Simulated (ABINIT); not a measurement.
# BaRuO3 (Pm-3m) in ABINIT: optical spectrum with LDA

Aim: the optical spectrum of BaRuO3 with LDA.

Everything below comes from runs of ABINIT 10.8.3 (patched build). Logs are shortened: lines on timing, memory, paths and dates and some standing lists are left out, and cuts for length are marked. The log counts tension as positive stress, the text compression.

## 1. The undisturbed crystal

It takes space group Pm-3m (No. 221, cubic). The conventional cell has a = 4.064 Å, b = 4.064 Å, c = 4.064 Å, α = 90.00°, β = 90.00°, γ = 90.00°. Ba (site symmetry m-3m) is surrounded by 12 O at 2.87 Å. Ru (site symmetry m-3m) is surrounded by 6 O at 2.03 Å. O (site symmetry 4/mmm) is surrounded by 2 Ru at 2.03 Å.

The cell is a database's computed one.

## 2. Optical spectrum, LDA (cell relaxed at zero pressure by an earlier run)

run.abi reads:

```
# Datasets
ndtset 3

# Pseudopotentials
pp_dirpath "./"
pseudos "Ba.upf, Ru.upf, O.upf"

# Structure
acell 3*1.0
rprim
     7.4483687294     0.0000000000     0.0000000000
     0.0000000000     7.4483687294     0.0000000000
     0.0000000000     0.0000000000     7.4483687294
ntypat 3
znucl 56 44 8
natom 5
typat 1 2 3 3 3
chkprim 0
chksymtnons 0
tolsym 1.0e-6
xred
            0.0            0.0            0.0
            1/2            1/2            1/2
            0.0            1/2            1/2
            1/2            0.0            1/2
            1/2            1/2            0.0

# Plane-wave basis
ecut 1197.300995 eV
ecutsm 0.5

# k points
ngkpt 8 8 8
nshiftk 1
shiftk 0.5 0.5 0.5
istwfk *1

# Exchange and correlation
ixc 7

# Bands and occupations
occopt 3
tsmear 0.05 eV

# SCF cycle
nstep 80

# Output
iomode 3
prteig 0
prtebands 0

# Dataset 1: ground state
nband1 27
tolvrs1 1.0e-12
prtden1 1
prtwf1 0
kptopt1 1

# Dataset 2: empty bands at fixed density
iscf2 -3
getden2 1
nband2 32
nbdbuf2 4
tolwfr2 1.0e-12
nstep2 120
prtden2 0
kptopt2 1

# Dataset 3: wave functions and velocity matrix elements in the full zone
optdriver3 8
wfk_task3 "wfk_optics_fullbz"
getwfk3 2
nband3 28
kptopt3 1
prtevk3 1
inclvkb3 2
```

optic.abi reads:

```
&FILES
 ddkfile_1 = 'runo_DS3_1_EVK.nc',
 ddkfile_2 = 'runo_DS3_2_EVK.nc',
 ddkfile_3 = 'runo_DS3_3_EVK.nc',
 wfkfile = 'runo_DS3_WFK.nc'
/
&PARAMETERS
 broadening = 0.007350,
 domega = 0.002,
 maxomega = 0.8,
 scissor = 0.000000,
 tolerance = 0.002
/
&COMPUTATIONS
 num_lin_comp = 1,
 lin_comp = 11,
 num_nonlin_comp = 0
/
```

Potentials or basis: PseudoDojo NC SR LDA v0.4.1 standard.

The run is started by

```console
$ abinit run.abi > log 2>&1
$ optic optic.abi > optic.log 2>&1
```

run.abo:

```text
.Version 10.8.3 of ABINIT
 DATASET    1 : space group Pm -3 m (#221); Bravais cP (primitive cubic)
================================================================================
 Values of the parameters that define the memory need for DATASET  1.
     intxc =       0    ionmov =       0      iscf =       7    lmnmax =       6
     lnmax =       6     mgfft =      48  mpssoang =       3    mqgrid =    3001
     natom =       5  nloc_mem =       1    nspden =       1   nspinor =       1
    nsppol =       1      nsym =      48    n1xccc =    2501    ntypat =       3
    occopt =       3   xclevel =       1
       mpw =        5779          nfft =      110592          nkpt =          20
================================================================================
================================================================================
[... 13 lines left out ...]
 DATASET    3 : space group Pm -3 m (#221); Bravais cP (primitive cubic)
================================================================================
 Values of the parameters that define the memory need for DATASET  3.
     intxc =       0    ionmov =       0      iscf =       7    lmnmax =       6
     lnmax =       6     mgfft =      48  mpssoang =       3    mqgrid =    3001
     natom =       5  nloc_mem =       1    nspden =       1   nspinor =       1
    nsppol =       1      nsym =      48    n1xccc =    2501    ntypat =       3
    occopt =       3   xclevel =       1
       mpw =        5779          nfft =      110592          nkpt =          20
================================================================================
================================================================================

--------------------------------------------------------------------------------
------------- Echo of variables that govern the present computation ------------
--------------------------------------------------------------------------------
 -outvars: echo values of preprocessed input variables --------
            acell      1.0000000000E+00  1.0000000000E+00  1.0000000000E+00 Bohr
              amu      1.37327000E+02  1.01070000E+02  1.59994000E+01
          chkprim           0
      chksymtnons           0
             ecut      4.40000000E+01 Hartree
           ecutsm      5.00000000E-01 Hartree
           getden1          0
           getden2          1
           getden3          0
           getwfk1          0
           getwfk2          0
           getwfk3          2
             iscf1          7
             iscf2         -3
             iscf3          7
              ixc           7
           jdtset        1    2    3
         kptrlatt        8    0    0      0    8    0      0    0    8
          kptrlen      5.95869498E+01
            natom           5
            nband1         27
            nband2         32
            nband3         28
           nbdbuf1          0
           nbdbuf2          4
           nbdbuf3          0
           ndtset           3
            ngfft          48      48      48
             nkpt          20
            nstep1         80
            nstep2        120
            nstep3         80
             nsym          48
           ntypat           3
           occopt           3
        optdriver1          0
        optdriver2          0
        optdriver3          8
           prtden1          1
           prtden2          0
           prtden3          1
        prtebands           0
           prteig           0
           prtevk1          0
           prtevk2          0
           prtevk3          1
            prtwf1          0
            prtwf2          1
            prtwf3          1
            rprim      7.4483687294E+00  0.0000000000E+00  0.0000000000E+00
                       0.0000000000E+00  7.4483687294E+00  0.0000000000E+00
                       0.0000000000E+00  0.0000000000E+00  7.4483687294E+00
           shiftk      5.00000000E-01  5.00000000E-01  5.00000000E-01
          spgroup         221
           tolsym      1.00000000E-06
           tolvrs1     1.00000000E-12
           tolvrs2     0.00000000E+00
           tolvrs3     0.00000000E+00
           tolwfr1     0.00000000E+00
           tolwfr2     1.00000000E-12
           tolwfr3     0.00000000E+00
           tsmear      1.83746611E-03 Hartree
            typat      1  2  3  3  3
         wfk_task1          0
         wfk_task2          0
         wfk_task3          7
           xangst      0.0000000000E+00  0.0000000000E+00  0.0000000000E+00
                       1.9707534937E+00  1.9707534937E+00  1.9707534937E+00
                       0.0000000000E+00  1.9707534937E+00  1.9707534937E+00
                       1.9707534937E+00  0.0000000000E+00  1.9707534937E+00
                       1.9707534937E+00  1.9707534937E+00  0.0000000000E+00
            xcart      0.0000000000E+00  0.0000000000E+00  0.0000000000E+00
                       3.7241843647E+00  3.7241843647E+00  3.7241843647E+00
                       0.0000000000E+00  3.7241843647E+00  3.7241843647E+00
                       3.7241843647E+00  0.0000000000E+00  3.7241843647E+00
                       3.7241843647E+00  3.7241843647E+00  0.0000000000E+00
[... 262 lines left out ...]
  6.1811E-01  7.9544E-01
 prteigrs : prtvol=0 or 1, do not print more k-points.

--- !ResultsGS
iteration_state: {dtset: 2, }
comment   : Summary of ground state results
lattice_vectors:
- [  7.4483687,   0.0000000,   0.0000000, ]
- [  0.0000000,   7.4483687,   0.0000000, ]
- [  0.0000000,   0.0000000,   7.4483687, ]
lattice_lengths: [   7.44837,    7.44837,    7.44837, ]
lattice_angles: [ 90.000,  90.000,  90.000, ] # degrees, (23, 13, 12)
lattice_volume:   4.1322207E+02
convergence: {deltae:  0.000E+00, res2:  0.000E+00, residm:  9.983E-13, diffor:  0.000E+00, }
etotal    :  -1.78930175E+02
entropy   :   0.00000000E+00
fermie    :   3.58733082E-01
cartesian_stress_tensor: null
pressure_GPa: null
xred      :
- [  0.0000E+00,   0.0000E+00,   0.0000E+00, Ba]
- [  5.0000E-01,   5.0000E-01,   5.0000E-01, Ru]
- [  0.0000E+00,   5.0000E-01,   5.0000E-01,  O]
- [  5.0000E-01,   0.0000E+00,   5.0000E-01,  O]
- [  5.0000E-01,   5.0000E-01,   0.0000E+00,  O]
cartesian_forces: null
force_length_stats: {min: null, max: null, mean: null, }
...

 Integrated electronic density in atomic spheres:
 ------------------------------------------------
 Atom  Sphere_radius  Integrated_density
    1        2.00000          5.30046210
    2        2.00000         12.79382725
    3        2.00000          6.27644489
    4        2.00000          6.27644489
    5        2.00000          6.27644489
================================================================================

 ----iterations are completed or convergence reached----

 Mean square residual over all n,k,spin=   51.111E-14; max=  99.835E-14
 reduced coordinates (array xred) for    5 atoms
       0.000000000000      0.000000000000      0.000000000000
       0.500000000000      0.500000000000      0.500000000000
       0.000000000000      0.500000000000      0.500000000000
       0.500000000000      0.000000000000      0.500000000000
       0.500000000000      0.500000000000      0.000000000000

 cartesian coordinates (angstrom) at end:
    1      0.00000000000000     0.00000000000000     0.00000000000000
    2      1.97075349366352     1.97075349366352     1.97075349366352
    3      0.00000000000000     1.97075349366352     1.97075349366352
    4      1.97075349366352     0.00000000000000     1.97075349366352
    5      1.97075349366352     1.97075349366352     0.00000000000000
 length scales=  1.000000000000  1.000000000000  1.000000000000 bohr
              =  0.529177210544  0.529177210544  0.529177210544 angstroms
 Eigenvalues (hartree) for nkpt=  20  k points:
 kpt#   1, nband= 32, wtk=  0.01563, kpt=  0.0625  0.0625  0.0625 (reduced coord)
  -2.36478   -1.26472   -1.26472   -1.26472   -0.61487   -0.34165   -0.31981   -0.31981
  -0.06986   -0.06986   -0.06678    0.17724    0.17799    0.17799    0.21701    0.21701
   0.23745    0.24137    0.25999    0.25999    0.27702    0.27702    0.27748    0.36953
   0.36953    0.48260    0.48260    0.57379    0.61674    0.61811    0.61811    0.79544
      occupation numbers for kpt#   1
   2.00000    2.00000    2.00000    2.00000    2.00000    2.00000    2.00000    2.00000
   2.00000    2.00000    2.00000    2.00000    2.00000    2.00000    2.00000    2.00000
   2.00000    2.00000    2.00000    2.00000    2.00000    2.00000    2.00000    0.00558
   0.00558    0.00000    0.00000    0.00000    0.00000    0.00000    0.00000    0.00000
 prteigrs : prtvol=0 or 1, do not print more k-points.

--- !EnergyTerms
iteration_state     : {dtset: 2, }
comment             : Components of total free energy in Hartree
kinetic             :  7.24147460875516E+01
hartree             :  3.98709788624141E+01
xc                  : -3.61195390826499E+01
Ewald energy        : -1.31835239503581E+02
psp_core            :  6.93010570620653E+00
local_psp           : -1.33263392476053E+02
non_local_psp       :  3.07384078945977E+00
internal            : -1.78928499616652E+02
'-kT*entropy'       : -1.67544356859959E-03
total_energy        : -1.78930175060221E+02
...

--- !EnergyTermsDC
iteration_state     : {dtset: 2, }
comment             : '"Double-counting" decomposition of free energy'
band_energy         : -1.13506156334827E+01
Ewald energy        : -1.31835239503581E+02
psp_core            :  6.93010570620653E+00
xc_dc               : -4.26727499730784E+01
internal            : -1.78928499403936E+02
'-kT*entropy'       : -1.67544356859959E-03
total_energy_dc     : -1.78930174847505E+02
...

================================================================================
== DATASET  3 ==================================================================

--- !DatasetInfo
iteration_state: {dtset: 3, }
dimensions: {natom: 5, nkpt: 20, mband: 28, nsppol: 1, nspinor: 1, nspden: 1, mpw: 5779, }
cutoff_energies: {ecut:  44.0, pawecutdg:  -1.0, }
electrons: {nelect:   4.40000000E+01, charge:   0.00000000E+00, occopt:   3.00000000E+00, tsmear:   1.83746611E-03, }
meta: {optdriver: 8, wfk_task: 7, }
...

 mkfilename : getwfk/=0, take file _WFK from output of DATASET   2.

 Exchange-correlation functional for the present dataset will be:
  LDA: Perdew-Wang 92 LSD fit to Ceperley-Alder data - ixc=7
  J.P.Perdew and Y.Wang, PRB 45, 13244 (1992)

--------------------------------------------------------------------------------

 Computation of velocity matrix elements (DDK)

 Parameters extracted from the Abinit header:
    ecut:     44.0
    nkpt:    512
    mband:   32
    nsppol:  1
    nspinor: 1
    useylm:  0
    inclvkb: 2
    bmin: 1, bmax: 32
    Computing diagonal and off-diagonal matrix elements
    Between band index bmin: 1, bmax: 32

== END DATASET(S) ==============================================================
================================================================================

 -outvars: echo values of variables after computation  --------
            acell      1.0000000000E+00  1.0000000000E+00  1.0000000000E+00 Bohr
           etotal1    -1.7893017485E+02
           etotal2    -1.7893017485E+02
           etotal3     0.0000000000E+00
            fcart1    -0.0000000000E+00 -0.0000000000E+00 -0.0000000000E+00
                      -0.0000000000E+00 -0.0000000000E+00 -0.0000000000E+00
                      -0.0000000000E+00 -0.0000000000E+00 -0.0000000000E+00
                      -0.0000000000E+00 -0.0000000000E+00 -0.0000000000E+00
                      -0.0000000000E+00 -0.0000000000E+00 -0.0000000000E+00
            fcart3     0.0000000000E+00  0.0000000000E+00  0.0000000000E+00
                       0.0000000000E+00  0.0000000000E+00  0.0000000000E+00
                       0.0000000000E+00  0.0000000000E+00  0.0000000000E+00
                       0.0000000000E+00  0.0000000000E+00  0.0000000000E+00
                       0.0000000000E+00  0.0000000000E+00  0.0000000000E+00
            rprim      7.4483687294E+00  0.0000000000E+00  0.0000000000E+00
                       0.0000000000E+00  7.4483687294E+00  0.0000000000E+00
                       0.0000000000E+00  0.0000000000E+00  7.4483687294E+00
           strten1     2.6442237562E-05  2.6442237562E-05  2.6442237562E-05
                       0.0000000000E+00  0.0000000000E+00  0.0000000000E+00
           strten3     0.0000000000E+00  0.0000000000E+00  0.0000000000E+00
                       0.0000000000E+00  0.0000000000E+00  0.0000000000E+00
           xangst      0.0000000000E+00  0.0000000000E+00  0.0000000000E+00
                       1.9707534937E+00  1.9707534937E+00  1.9707534937E+00
                       0.0000000000E+00  1.9707534937E+00  1.9707534937E+00
                       1.9707534937E+00  0.0000000000E+00  1.9707534937E+00
                       1.9707534937E+00  1.9707534937E+00  0.0000000000E+00
             xred      0.0000000000E+00  0.0000000000E+00  0.0000000000E+00
                       5.0000000000E-01  5.0000000000E-01  5.0000000000E-01
                       0.0000000000E+00  5.0000000000E-01  5.0000000000E-01
                       5.0000000000E-01  0.0000000000E+00  5.0000000000E-01
                       5.0000000000E-01  5.0000000000E-01  0.0000000000E+00
 Calculation completed.
```

Wall time 4.5 min (1 thread of Intel Xeon 6975P-C (Granite Rapids), shared host); peak memory 1.6 GiB.

What came out:

```yaml
Free_energy: -4868.9381 eV
Pressure: -0.8 GPa
```

Dielectric function (mean over the directions given):
| energy (eV) | real part | imaginary part |
| --- | --- | --- |
| 0.33 | 2.56 | 11.45 |
| 0.98 | 5.33 | 1.52 |
| 1.63 | 6.57 | 1.25 |
| 2.29 | 8.20 | 2.96 |
| 2.94 | 5.09 | 5.40 |
| 3.70 | 3.75 | 2.93 |
| 4.35 | 4.95 | 1.84 |
| 5.01 | 7.26 | 4.30 |
| 5.66 | 3.87 | 6.38 |
| 6.31 | 0.82 | 4.38 |
| 7.08 | 2.02 | 2.92 |
| 7.73 | 2.90 | 2.99 |
| 8.38 | 2.42 | 4.49 |
| 9.03 | 1.68 | 4.07 |
| 9.69 | 0.95 | 3.58 |
| 10.45 | 0.88 | 3.25 |
| 11.10 | 1.14 | 2.98 |
| 11.76 | -0.28 | 3.76 |
| 12.41 | -0.81 | 2.70 |
| 13.06 | -0.59 | 1.93 |
| 13.82 | -0.26 | 1.34 |
| 14.48 | 0.07 | 0.94 |
| 15.13 | 0.54 | 0.89 |
| 15.78 | 1.07 | 1.05 |
| 16.44 | 1.25 | 1.70 |
| 17.20 | 0.83 | 2.05 |
| 17.85 | 1.19 | 2.66 |
| 18.50 | -0.06 | 3.21 |
| 19.16 | -1.38 | 2.88 |
| 19.92 | -1.71 | 1.06 |

Caveat: this set's barium file shifts pressures by 1 GPa against other sets; the intraband (Drude) term is left out; this release of the barium file is off; spectra need much finer meshes, so this one isn't converged; independent-particle spectra lack excitons. Spin-orbit coupling is left out, which matters for the levels of Ba.
